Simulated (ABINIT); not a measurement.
HfPt:

```
Pt Hf
1.0
     3.23000    0.00000    0.00000
     0.00000    3.23000    0.00000
     0.00000    0.00000    3.23000
Pt Hf
1 1
Direct
  0.50000 0.50000 0.50000
  0.00000 0.00000 0.00000
```

```yaml
Program: ABINIT 10.8.3 (patched build)
Task: single point
Functional: PBE
Potentials_or_basis: JTH PAW PBE v2.0
Cutoff: 517 eV
k_mesh: 8 × 8 × 8
Occupations: fermi-dirac, width 0.05 eV
Spin: no spin polarisation
```

On this cell: pressure 20.4 GPa; largest force zero by symmetry; band gap on the k mesh none (metal or under the smearing width).

The same run follows on a disturbed copy (atoms moved at random, drawn with an rms of 0.05 Å):

```
Pt Hf
1.0
     3.23000    0.00000    0.00000
     0.00000    3.23000    0.00000
     0.00000    0.00000    3.23000
Pt Hf
1 1
Direct
  0.51942 0.50467 0.49594
  0.98544 0.99945 0.99670
```

Q: What changes?

A: The energy (extrapolated to zero smearing) moves by +19.9 meV/atom; pressure 21.3 GPa; largest force 0.719 eV/Å; band gap on the k mesh none (metal or under the smearing width).

Forces in eV/Å, atoms in the order of the input:
```
Pt  -0.711 -0.111  0.016
Hf   0.711  0.111 -0.016
```

Stress tensor (GPa, compression positive):
```
20.82  0.16 -0.02
 0.16 21.50  0.00
-0.02  0.00 21.52
```

Caveats: so large a pressure means that the cell lies far from this level's equilibrium, or that cutoff or potentials fall short (some runs).

Timing: of two timed runs behind this (PBE single point; inputs of 2 atoms), the shorter took 25 s of wall time and the longer 2.1 min, on one thread of Arm Neoverse V2. Launch command: `abinit run.abi > log 2>&1`. The hosts were shared with other jobs, which can slow a run.
